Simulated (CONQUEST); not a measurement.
C:

```
C
1.0
     2.52207    0.00000    0.00000
     0.00000    2.52207    0.00000
     0.00000    0.00000    3.56674
C
4
Direct
  0.00000 0.50000 0.25000
  0.50000 0.00000 0.75000
  0.00000 0.00000 0.50000
  0.50000 0.50000 0.00000
```

This isn't the form of C at room conditions, which is graphite.

* Program: CONQUEST 1.3
* Task: single point
* Functional: PBEsol
* Potentials or basis: PseudoDojo NC PBEsol, DZP, grid cutoff 120 Ha
* k mesh: 10 × 10 × 8
* Occupations: fermi-dirac, width 0.05 eV
* Spin: no spin polarisation

On this cell: pressure 2.6 GPa; largest force zero by symmetry; band gap on the k mesh 4.14 eV.

The same run follows on a disturbed copy (atoms moved at random, drawn with an rms of 0.05 Å):

```xyz
4
Lattice="2.5221 0.0000 0.0000 0.0000 2.5221 0.0000 0.0000 0.0000 3.5667" Properties=species:S:1:pos:R:3 pbc="T T T"
C     0.0116    1.2544    0.8932
C     1.2726    2.5154    2.6766
C     1.2296    1.2493    3.5451
C     2.4906    2.5103    1.7618
```

Problem. What does the disturbed cell give?

Solution. The energy moves by +22.1 meV/atom; pressure 3.1 GPa; largest force 1.748 eV/Å; band gap on the k mesh 3.22 eV.

Forces in eV/Å, atoms in the order of the input:
```
C   -1.548 -0.213 -0.784
C   -1.548 -0.213 -0.784
C    1.548  0.213  0.784
C    1.548  0.213  0.784
```

Caveats: the box holds several primitive cells, so bands are folded and the points are those of the box's own zone; the basis of atomic orbitals isn't converged, which shifts pressures, moduli and gaps; the run breaks the cell's symmetry a little (some runs).

A k mesh can miss the band edges.

Timing: of two timed runs behind this (PBEsol single point), the shorter took 3.5 min of wall time and the longer 3.9 min, on one thread of Intel Xeon Platinum 8375C (Ice Lake). Launch command: `OMP_NUM_THREADS=1 Conquest`. The hosts were shared with other jobs.
